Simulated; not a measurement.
The system is LuH2.

```
CELL_PARAMETERS angstrom
0.00000 2.51650 2.51650
2.51650 0.00000 2.51650
2.51650 2.51650 0.00000
ATOMIC_POSITIONS crystal
Lu 0.00000 0.00000 0.00000
H 0.75000 0.75000 0.75000
H 0.25000 0.25000 0.25000
```

Base run:

```yaml
Program: an electronic-structure code
Functional: LDA
Potentials_or_basis: built-in PAW
Cutoff: "420 eV (not typed: the program's choice for these potentials)"
k_mesh: 9 × 9 × 9
Occupations: fermi-dirac, width 0.05 eV
Spin: no spin polarisation
```

Its results: band gap on the k mesh none (metal or under the smearing width); pressure -6.7 GPa.

The run is repeated on the same cell with these changes: functional from LDA to RPBE. What comes out?

Band gap on the k mesh none (metal or under the smearing width); pressure 1.7 GPa.

RPBE binds less tightly than LDA, so the same cell stands under more pressure.

Caveats: spin-orbit coupling is left out, which moves the levels of the heavy elements; the PAW data sets come from PBE, with cores solved anew for the run's functional, which leaves a small shift of forces and pressure.

Wall times with 3 atoms in the input: RPBE band structure, 1.4 s; LDA band structure, 1.8 s. They ran on 2 threads of Intel Xeon Platinum 8488C (Sapphire Rapids). This isn't a like-for-like benchmark. The hosts were shared, and the program was a development build.
